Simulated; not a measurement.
Input and command of a calculation (plane waves; scalar-relativistic PAW potentials unless the input names others):

```yaml
crystal:
  lattice:
    - [0.0, -7.9005679078, 0.0]
    - [7.9005679078, 0.0, 0.0]
    - [-3.9502839539, 3.9502839539, 5.5866697869]
  atoms:
    - { symbol: Zn, position: [0.8948739287, 0.6210621788, 0.7421243576], spin: 0.25 }
    - { symbol: Zn, position: [0.3472504289, 0.6210621788, 0.7421243576], spin: 0.25 }
    - { symbol: Zn, position: [0.8879086989, 0.1335532319, 0.7671064638] }
    - { symbol: Zn, position: [0.3791977649, 0.1335532319, 0.7671064638] }
    - { symbol: Zn, position: [0.3664467681, 0.6120913011, 0.2328935362] }
    - { symbol: Zn, position: [0.8789378212, 0.6051260713, 0.2578756424], spin: 0.25 }
    - { symbol: Zn, position: [0.3664467681, 0.1208022351, 0.2328935362] }
    - { symbol: Zn, position: [0.8789378212, 0.1527495711, 0.2578756424], spin: 0.25 }
    - { symbol: Se, position: [0.7468407824, 0.2468407824, 0.5] }
    - { symbol: Se, position: [0.2531592176, 0.2468407824, 0.5] }
    - { symbol: Se, position: [0.7468407824, 0.7531592176, 0.5] }
    - { symbol: Se, position: [0.2531592176, 0.7531592176, 0.5] }
    - { symbol: S, position: [0.2538148988, 0.7538148988, 0.0076297976] }
    - { symbol: S, position: [0.7461851012, 0.2461851012, -0.0076297976] }
    - { symbol: S, position: [0.25, 0.25, 0.0] }
  host:
    lattice:
      - [3.9502839539, 0.0, 0.0]
      - [0.0, 3.9502839539, 0.0]
      - [0.0, 0.0, 5.5866697869]
    atoms:
      - { symbol: Zn, position: [0.5, 0.0, 0.7630671535] }
      - { symbol: Zn, position: [0.0, 0.5, 0.2369328465] }
      - { symbol: Se, position: [0.0, 0.0, 0.5] }
      - { symbol: S, position: [0.5, 0.5, 0.0] }
total_charge: 6
basis:
  ecutwfc: 420
  xc_grid: 2
kpoints:
  mp_grid: { grid: [4, 4, 4], shift: [0.0, 0.0, 0.0] }
hamiltonian:
  xc: pbe
scf:
  occupations: { method: gaussian, width: 0.01 }
  max_iter: 75
output:
  forces: true
  eigenvalues: true
magnetization:
  spin_polarized: true
```

```bash
dft run input.yaml --threads 4 --pin off --max-ram 8192MiB --backend cpu --events-out ev --progress --plain --runs-dir out
```

Abridged log:
```
Basis set: ecut = 420 eV, 6855 PW (Γ), exchange–correlation on 108×108×108 points (8 copies of the dense FFT grid, shifted against one another)
Bands: 104, of which v1, the nominal top of the filled ones, is band 86 counted from 1 (85 counted from 0)
Symmetry: 8 space group operations
k-points: 13 of 64 (time reversal used)
SCF iter   1: F=—  HF=-51199.770324 eV  |F-HF|=—  |Δ(HF+E_count)|=         —  Δρ=8.72e-2 (↑7.11e-2 ↓8.72e-2) dr2=5.89e1  dr2_m=4.80e-1  M=0.092 μB ∫|m|=0.095 μB  β_m=0.30  ethr=3.10e-3  ⟨swp⟩=5.8  Hψ=10707  notcnv=0  defer=62
spin=Collinear: Kerker preconditioning applied to the charge; magnetization (m = ρ↑ − ρ↓) channel mixes plain (no charge-response kernel on spin).
SCF iter   2: F=—  HF=-51184.591698 eV  |F-HF|=—  |Δ(HF+E_count)|=    1.52e1  Δρ=5.05e-2 (↑3.97e-2 ↓5.05e-2) dr2=2.16e1  dr2_m=2.31e-1  M=0.191 μB ∫|m|=0.194 μB  β_m=0.30  ethr=3.10e-3  ⟨swp⟩=3.0  Hψ=5078  notcnv=0  defer=306
SCF iter   3: F=—  HF=-51176.512833 eV  |F-HF|=—  |Δ(HF+E_count)|=    8.08e0  Δρ=1.28e-2 (↑1.17e-2 ↓1.28e-2) dr2=3.20e0  dr2_m=1.10e-1  M=0.270 μB ∫|m|=0.274 μB  β_m=0.30  ethr=3.10e-3  ⟨swp⟩=3.0  Hψ=4224  notcnv=0  defer=306
SCF iter   4: F=—  HF=-51175.052609 eV  |F-HF|=—  |Δ(HF+E_count)|=    1.46e0  Δρ=7.01e-3 (↑6.94e-3 ↓7.01e-3) dr2=1.32e0  dr2_m=5.51e-2  M=0.341 μB ∫|m|=0.347 μB  β_m=0.30  ethr=1.86e-3  ⟨swp⟩=2.3  Hψ=4806  notcnv=0  defer=327
SCF iter   5: F=—  HF=-51175.672173 eV  |F-HF|=—  |Δ(HF+E_count)|=   6.20e-1  Δρ=1.38e-2 (↑1.38e-2 ↓1.08e-2) dr2=1.23e0  dr2_m=2.57e-2  M=0.468 μB ∫|m|=0.477 μB  β_m=0.30  ethr=7.68e-4  ⟨swp⟩=3.0  Hψ=4674  notcnv=0  defer=327
SCF iter   6: F=—  HF=-51174.998117 eV  |F-HF|=—  |Δ(HF+E_count)|=   6.74e-1  Δρ=3.16e-3 (↑3.16e-3 ↓2.97e-3) dr2=2.15e-1  dr2_m=1.37e-2  M=0.486 μB ∫|m|=0.496 μB  β_m=0.30  ethr=7.15e-4  ⟨swp⟩=2.5  Hψ=4384  notcnv=0  defer=324
SCF iter   7: F=—  HF=-51174.992474 eV  |F-HF|=—  |Δ(HF+E_count)|=   5.64e-3  Δρ=5.33e-3 (↑3.90e-3 ↓5.33e-3) dr2=1.52e-1  dr2_m=7.28e-3  M=0.446 μB ∫|m|=0.455 μB  β_m=0.30  ethr=1.25e-4  ⟨swp⟩=3.5  Hψ=4075  notcnv=0  defer=324
Mixer restart at iter 7: flushing history
spin-set hold released at iteration 7 (site moments contracting): the magnetisation degrees of freedom join the quasi-Newton model from the next iteration; the mixer history was flushed
SCF iter   8: F=—  HF=-51175.041051 eV  |F-HF|=—  |Δ(HF+E_count)|=   4.86e-2  Δρ=4.76e-3 (↑3.69e-3 ↓4.76e-3) dr2=1.46e-1  dr2_m=3.83e-3  M=0.484 μB ∫|m|=0.495 μB  β_m=0.65  ethr=8.86e-5  ⟨swp⟩=2.0  Hψ=2528  notcnv=0  defer=324
   ...
SCF iter  15: F=—  HF=-51175.097993 eV  |F-HF|=—  |Δ(HF+E_count)|=   3.61e-5  Δρ=5.31e-5 (↑5.31e-5 ↓5.26e-5) dr2=1.29e-5  dr2_m=7.47e-6  M=0.805 μB ∫|m|=0.827 μB  β_m=0.88  ethr=5.79e-8  ⟨swp⟩=2.0  Hψ=4231  notcnv=0  defer=325
SCF iter  16: F=—  HF=-51175.098023 eV  |F-HF|=—  |Δ(HF+E_count)|=   2.98e-5  Δρ=2.17e-5 (↑2.17e-5 ↓1.76e-5) dr2=2.87e-6  dr2_m=1.03e-6  M=0.797 μB ∫|m|=0.819 μB  β_m=0.94  ethr=7.50e-9  ⟨swp⟩=2.0  Hψ=4148  notcnv=0  defer=325
SCF iter  17: F=—  HF=-51175.098027 eV  |F-HF|=—  |Δ(HF+E_count)|=   4.47e-6  Δρ=7.10e-6 (↑5.77e-6 ↓7.10e-6) dr2=5.50e-7  dr2_m=7.42e-8  M=0.792 μB ∫|m|=0.814 μB  β_m=0.93  ethr=1.67e-9  ⟨swp⟩=2.0  Hψ=4350  notcnv=0  defer=325
SCF iter  18: F=—  HF=-51175.098027 eV  |F-HF|=—  |Δ(HF+E_count)|=   7.76e-8  Δρ=4.24e-6 (↑4.02e-6 ↓4.24e-6) dr2=2.21e-7  dr2_m=2.72e-8  M=0.791 μB ∫|m|=0.813 μB  β_m=0.92  ethr=3.20e-10  ⟨swp⟩=2.0  Hψ=4606  notcnv=0  defer=325
SCF iter  19: F=—  HF=-51175.098027 eV  |F-HF|=—  |Δ(HF+E_count)|=   8.66e-8  Δρ=4.61e-6 (↑4.11e-6 ↓4.61e-6) dr2=1.63e-7  dr2_m=6.65e-9  M=0.791 μB ∫|m|=0.812 μB  β_m=0.73  ethr=5.81e-11  ⟨swp⟩=11.7  Hψ=13669  notcnv=0
SCF iter  20: F=—  HF=-51175.098027 eV  |F-HF|=—  |Δ(HF+E_count)|=   5.72e-8  Δρ=1.35e-6 (↑1.35e-6 ↓1.13e-6) dr2=1.80e-8  dr2_m=3.66e-9  M=0.791 μB ∫|m|=0.812 μB  β_m=0.86  ethr=5.81e-11  ⟨swp⟩=2.0  Hψ=8318  notcnv=0
SCF iter  21: F=—  HF=-51175.098027 eV  |F-HF|=—  |Δ(HF+E_count)|=   1.37e-8  Δρ=8.29e-7 (↑5.71e-7 ↓8.29e-7) dr2=9.65e-9  dr2_m=4.31e-10  M=0.791 μB ∫|m|=0.812 μB  β_m=0.74  ethr=1.05e-11  ⟨swp⟩=3.0  Hψ=7124  notcnv=0
SCF iter  22: F=-51175.098027 eV  HF=-51175.098027 eV  |F-HF|=3.10e-9  |Δ(HF+E_count)|=  2.04e-10  Δρ=5.13e-7 (↑4.92e-7 ↓5.13e-7) dr2=4.00e-9  dr2_m=4.12e-11  M=0.790 μB ∫|m|=0.812 μB  ethr=5.61e-12  ⟨swp⟩=3.0  Hψ=7261  notcnv=0
SCF 1 converged in 22 iterations: F = -51175.098027 eV  dr2 = 4.00e-9
SCF converged after 22 iterations
Magnetization: 0.7905 μB (86.3952 up, 85.6048 down)
Absolute magnetization: 0.7958 μB (∫|ρ↑−ρ↓|, with the PAW one-centre terms)
Spin contamination: 0.0013 ħ² per cell (⟨S²⟩ above its minimum at these occupations)
Per-site moments (μB) at R_I (Å): [(0.00805575, 0.95799319), (0.00805575, 0.95799319), (0.01383438, 0.96381199), (0.01383438, 0.96381199), (0.01383438, 0.96381199), (0.00805575, 0.95799319), (0.01383438, 0.96381199), (0.00805575, 0.95799319), (0.07043451, 0.99987864), (0.07043451, 0.99987864), (0.07043451, 0.99987864), (0.07043451, 0.99987864), (0.03306048, 0.95799319), (0.03306048, 0.95799319), (0.05449365, 0.96381199)]
Free energy (F): -51175.098027 eV
Harris-Foulkes:  -51175.098027 eV  (|F-HF|=3.10e-9)
Internal energy: -51175.097148 eV  (E = F + TS)
E sigma→0 (E₀):  -51175.097588 eV
Entropy (-TS):   -0.000880 eV (-0.059 meV/atom)
Fermi energy:    4.309714 eV
--- Forces (eV/Å), atoms counted from 1 ---
  atom   1  Zn     0.00000000    -0.55806250     0.02170525
  atom   2  Zn     0.00000000     0.55806250     0.02170525
  atom   3  Zn     0.00000000     0.15351527     0.40301543
  atom   4  Zn     0.00000000    -0.15351527     0.40301543
  atom   5  Zn     0.15351527     0.00000000    -0.40301543
  atom   6  Zn    -0.55806250     0.00000000    -0.02170525
  atom   7  Zn    -0.15351527     0.00000000    -0.40301543
  atom   8  Zn     0.55806250     0.00000000    -0.02170525
  atom   9  Se    -0.11797783     0.11797783     0.00000000
  atom  10  Se    -0.11797783    -0.11797783     0.00000000
  atom  11  Se     0.11797783     0.11797783     0.00000000
  atom  12  Se     0.11797783    -0.11797783     0.00000000
  atom  13  S      0.00000000     0.00000000     0.18659994
  atom  14  S      0.00000000     0.00000000    -0.18659994
  atom  15  S      0.00000000     0.00000000     0.00000000
```

Problem. What is wrong with this input?

Solution. The fault is a charge that the system can't hold (total_charge: 1 → 6, the first being the value of the sound run). Setting it back cures it. The run converged all the same, with a total energy on another zero, largest force 0.558 eV/Å, no gap on the mesh, so convergence alone doesn't show that an input is right. A reference run on usual settings, whose relaxation ended at this geometry, converged, and the end of its own relaxation has largest force 0.015 eV/Å, no gap on the mesh.

It took 30 s on 4 threads of Intel(R) Xeon(R) Platinum 8488C (Sapphire Rapids) (shared host), peak memory 1.5 GiB.